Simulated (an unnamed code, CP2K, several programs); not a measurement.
Energy against volume for BaAg2SnSe4 (from a published structure), at fixed shape and fractional coordinates, computed by several methods (PBE and r2SCAN, where shown, with plane waves in the unnamed code); the cell shown is that of r2SCAN. With free coordinates or axes held, a curve is too stiff, and on another method's shape its minimum isn't the method's own volume. Space group I222 (No. 23), orthorhombic; a = 7.143 Å, b = 7.588 Å, c = 8.449 Å in the conventional setting, 28.62 Å³ an atom. Ba is surrounded by 8 Se at 3.45–3.46 Å; Ag is surrounded by 4 Se at 2.57–3.02 Å; Sn is surrounded by 4 Se at 2.54 Å; Se is surrounded by 1 Sn at 2.54 Å and 2 Ag at 2.57–3.02 Å and 2 Ba at 3.45–3.46 Å. Computed at 0 K without zero-point motion; spin polarisation is off. Energies count from each curve's lowest point; fits are third-order Birch-Murnaghan.

Space group I222 (No. 23). a = 7.143 Å, b = 7.588 Å, c = 8.449 Å, α = 90.00°, β = 90.00°, γ = 90.00°
```
atom  site  symmetry       x       y       z
  Ba    2a       222  0.0000  0.0000  0.0000
  Ag    4j       ..2  0.0000  0.5000  0.1774
  Sn    2c       222  0.0000  0.0000  0.5000
  Se    8k         1  0.2054  0.1938  0.3266
```

r2SCAN, on the shape of its own relaxed cell:

| V (Å³/atom) | E (meV/atom) |
| --- | --- |
| 26.903 | 18.97 |
| 27.762 | 4.51 |
| 28.620 | 0.00 |
| 29.479 | 3.88 |
| 30.338 | 14.85 |

V₀ = 28.63 Å³ an atom and B₀ = 52 GPa.

Q: PBE/DZVP (CP2K), on the shape of the cell shown, gives
```tsv
V (Å³/atom)	E (meV/atom)
25.186	140.68
26.903	49.14
28.620	6.89
30.338	0.00
32.055	18.52
```
What equilibrium volume and bulk modulus follow?

A: V₀ = 29.87 Å³ an atom and B₀ = 45 GPa.

light PBE (260 eV, its own mesh), on the shape of the cell shown:
```
V (Å³/atom)  E (meV/atom)
     26.331         62.03
     27.476         15.10
     28.620          0.00
     29.765          2.77
     30.910         14.66
     32.055         25.99
```
The points scatter about a smooth fit, as a low cutoff and a light mesh can make them, so no fit is quoted.

Q: PBE, on the shape of its own relaxed cell, gives
```tsv
V (Å³/atom)	E (meV/atom)
27.675	17.03
28.558	3.98
29.441	0.00
30.324	3.64
31.208	13.70
```
What equilibrium volume and bulk modulus follow?

A: V₀ = 29.44 Å³ an atom and B₀ = 46 GPa.

PBE/SZV (CP2K), on the shape of the cell shown:
```tsv
V (Å³/atom)	E (meV/atom)
25.186	323.42
26.903	163.74
28.620	67.10
30.338	16.58
32.055	0.00
```
This method gives a far smaller gap than DFT, or none.
The lowest point is an end point, so the minimum isn't bracketed.

Spin-orbit coupling is left out, which matters wherever the heavy atoms make up the band edges.

Wall-clock times with 8 atoms in the input, where recorded: PBE single point in the unnamed code (11 runs), 2.8 to 26 s each; r2SCAN single point in the unnamed code (5 runs), 52 to 64 s each. They ran on 2 threads of Arm Neoverse N1. The hosts were shared with other jobs. The unnamed code was a development build.
